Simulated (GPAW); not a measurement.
Something may be wrong with this GPAW 26.7.0 calculation of TiS.

The input run.py:

```python
from ase.dft.bandgap import bandgap
from ase.io import read, write
from gpaw import GPAW, PW, setup_paths
from gpaw.response.df import DielectricFunction

setup_paths.insert(0, '.')

atoms = read('POSCAR')

calc = GPAW(mode=PW(500),
            xc='LDA',
            kpts={'size': (5, 5, 4), 'gamma': True},
            occupations={'name': 'fermi-dirac', 'width': 0.05},
            setups={'Ti': ':d,4.0'},
            nbands=19,
            convergence={'density': 1e-06},
            maxiter=50,
            txt='gpaw.txt')
atoms.calc = calc
energy = atoms.get_potential_energy()
calc.write('gs.gpw')
write('result.traj', atoms)
print(f'Energy: {energy:.6f} eV')
print('Fermi level:', round(calc.get_fermi_level(), 4), 'eV')
print(f'Gap: {bandgap(calc)[0]:.4f} eV, direct: {bandgap(calc, direct=True)[0]:.4f} eV')

dense = calc.fixed_density(kpts={'size': (6, 6, 5), 'gamma': True},
                           nbands=31, convergence={'bands': 25, 'eigenstates': 1e-7},
                           update_fermi_level=True, txt='dense.txt')
dense.write('dense.gpw', mode='all')

df = DielectricFunction('dense.gpw', frequencies={'type': 'nonlinear', 'domega0': 0.05, 'omega2': 10},
                        eta=0.05, ecut=8, nbands=25, rate='eta', txt='df.txt')
for direction in ['x', 'z']:
    df.get_dielectric_function(xc='RPA', direction=direction, filename=f'df_{direction}.csv')
```

The input POSCAR:

```
TiS
1.0
    3.2671707815      0.0000000000      0.0000000000
   -1.6335853908      2.8294528953      0.0000000000
    0.0000000000      0.0000000000      3.2170621100
Ti S
1 1
Direct
    0.6666666667      0.3333333333      0.0000000000
    0.0000000000      0.0000000000      0.5000000000
```

Potentials or basis: PAW data sets generated in the run's folder for this functional, pw.

The run is started by

```bash
$ gpaw-setup -f LDA S Ti
$ OMP_NUM_THREADS=1 python run.py
```

gpaw.txt:

```text
__  _  _
 | _ |_)|_||  |
 |__||  | ||/\| - 26.7.0

Input parameters:
  mode=PW(ecut=500.0),
  convergence={'density': 1e-06},
  kpts=MonkhorstPack(size=(5, 5, 4), gamma=True),
  maxiter=50,
  nbands=19,
  occupations=Occupations(name='fermi-dirac', width=0.05),
  setups={'Ti': ':d,4.0'},
  xc=XC(name='LDA')

Diagonalizing LCAO Hamiltonian
Converting LCAO to pw mode

       S

            Ti

Atoms  # Å, Bohr magnetons
|   | symbol |        x |        y |        z |    initial magnetic moments |
|---|--------|----------|----------|----------|-----------------------------|
| 0 |     Ti | 1.633585 | 0.943151 | 0.000000 | ( 0.0000,  0.0000,  0.0000) |
| 1 |      S | 0.000000 | 0.000000 | 1.608531 | ( 0.0000,  0.0000,  0.0000) |

Unit cell  # Å
| periodic |         x |        y |        z |  lengths |     angles |
|----------|-----------|----------|----------|----------|------------|
|      yes |  3.267171 | 0.000000 | 0.000000 | 3.267171 |  90.000000 |
[... 146 lines left out ...]

convergence criteria:
- Maximum integral of absolute [dens]ity change: 1e-06 electrons / valence electron
- Maximum [total energy] change in last 3 cyles: 0.0005 eV / valence electron
- Maximum integral of absolute [eigenst]ate change: 4e-08 eV^2 / valence electron
maximum number of iterations: 50

SCF iterations
|iter     | |      energy | eigst |  dens |
|---------|-|-------------|-------|-------|
|iter:   1| |  -12.619277 | +0.41 |       |
|iter:   2| |  -12.488788 | -2.14 | -1.17 |
|iter:   3| |  -12.161912 | -1.55 | -1.22 |
|iter:   4| |  -12.167458 | -3.23 | -1.71 |
|iter:   5| |  -12.176196 | -3.44 | -1.99 |
|iter:   6| |  -12.177317 | -4.28 | -2.66 |
|iter:   7| |  -12.177531c| -5.60 | -3.22 |
|iter:   8| |  -12.177565c| -5.76 | -3.62 |
|iter:   9| |  -12.177565c| -6.95 | -4.04 |
|iter:  10| |  -12.177565c| -7.84c| -4.68 |
|iter:  11| |  -12.177564c| -8.08c| -5.29 |
|iter:  12| |  -12.177564c| -9.07c| -5.94 |
|iter:  13| |  -12.177564c| -9.86c| -6.64c|

Converged in 13 steps
Energy contributions relative to reference atoms: (reference = -33998.532996)

Energy contributions:
  Kinetic:           9.917967
  Coulomb:         -10.125092
  Zero:              0.048428
  External:          0.000000
  Xc:              -12.017805
  Entropy:          -0.002125
  Spinorbit:         0.000000
  ----------------------------
  Free energy:     -12.178627
  Extrapolated:    -12.177564

dipole moment: (-2.897362, -10.366629, -10.322337)  # |e|*Ang

Fermi level: 10.456
[... 25 lines left out ...]
# Writing to gs.gpw (mode='')
```

On the terminal:

```text
Energy: -12.177564 eV
Fermi level: 10.4556 eV
[... 2 lines left out ...]
```

Problem. What happened, and what is wrong with the input?

Solution. The run converged. The input holds a flaw that was put in on purpose: response cutoff far too low. The program doesn't stop on it, so the numbers can't be trusted though the run ends normally.

Run time: the GPAW run behind this (2 atoms in its input) took 20 s of wall time on one thread of Arm Neoverse V1. The host was shared with other jobs, which can slow a run.
